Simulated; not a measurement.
**K2FeCuC6N6: field gradients at two levels of theory**

Cell: a COD entry whose atoms were relaxed with PBE, the cell held.

Space group Fm-3m (No. 225); a = 9.9900 Å.

| site | Wyckoff | site symmetry | x | y | z |
| --- | --- | --- | --- | --- | --- |
| K | 8c | -43m | 0.2500 | 0.2500 | 0.2500 |
| Fe | 4a | m-3m | 0.0000 | 0.0000 | 0.0000 |
| Cu | 4b | m-3m | 0.5000 | 0.5000 | 0.5000 |
| C | 24e | 4m.m | 0.1828 | 0.5000 | 0.5000 |
| N | 24e | 4m.m | 0.2998 | 0.5000 | 0.5000 |

One atom of each set is listed; the run and its k-mesh use a cell of 16 atoms with edges of 7.06, 7.06, 7.06 Å.

First run. Computed with an electronic-structure code: DFT, PBE, plane waves and PAW, scalar-relativistic, collinear spin, 420 eV cutoff, Γ-centred 6×6×6 k-points, Fermi–Dirac smearing 0.05 eV. Start moments as typed (μB): 3 on each Fe, none on the rest.

```
site  V_zz (10²¹ V/m²)     η  m (μB)
   C             -5.41  0.00    0.00
   N             -4.85  0.00   -0.03
```

Second run. The same atoms and settings, except that the functional is r2SCAN and the cutoff is 500 eV.

**Question.** Given the first result, estimate the second.

**Answer.** 

| site | V_zz | η | change of V_zz | m (μB) |
| --- | --- | --- | --- | --- |
| C | -5.95 | 0.00 | -0.54 | 0.00 |
| N | -5.30 | 0.00 | -0.45 | -0.03 |

The largest change of V_zz is on C, from -5.41 to -5.95. In per cent, |V_zz| changes by +10 on C, +9 on N (all sites that start above 2). Sites without a gradient aren't listed.

With no gap above 0.1 eV, as in a metal, the gradients converge slowly in k; expect changes of a tenth or more on a denser mesh. Semilocal functionals can leave a metal where correlation in the d or f shell opens a gap in the real compound, and that would change the values at and beside Cu and Fe. The database entry as given showed forces above 3 eV/Å or a pressure above 30 GPa, though relaxing it moves no atom far. The run lost most of its start moments on Fe; a state with other moments may lie lower. All moments are parallel here, as the start or the cell imposes; many such compounds order antiparallel, where fields and spin densities carried over to other atoms largely cancel. The magnetic order is the one that the run reached from its start moments, not necessarily the measured one (the real compound may not order at all).
For the first run: At this cell the PBE pressure is 7 GPa, so with PBE the cell would grow if it were relaxed.
For the second run: The largest force is 0.9 eV/Å, so the atoms aren't at the calculated equilibrium and relaxing them would move these values. The program didn't check the stability of this electronic state in full, so a lower one may lie near.

Cost: of two timed runs behind this (inputs of 16 atoms), the shorter took 3.1 min of wall time and the longer 3.4 min, on one thread of Arm Neoverse V2. Launch command: `dft run input.yaml --threads 1 --pin off --max-ram 3072MiB --backend cpu --events-out ev --progress --plain --runs-dir out`. The hosts were shared with other jobs. The program was a development build.
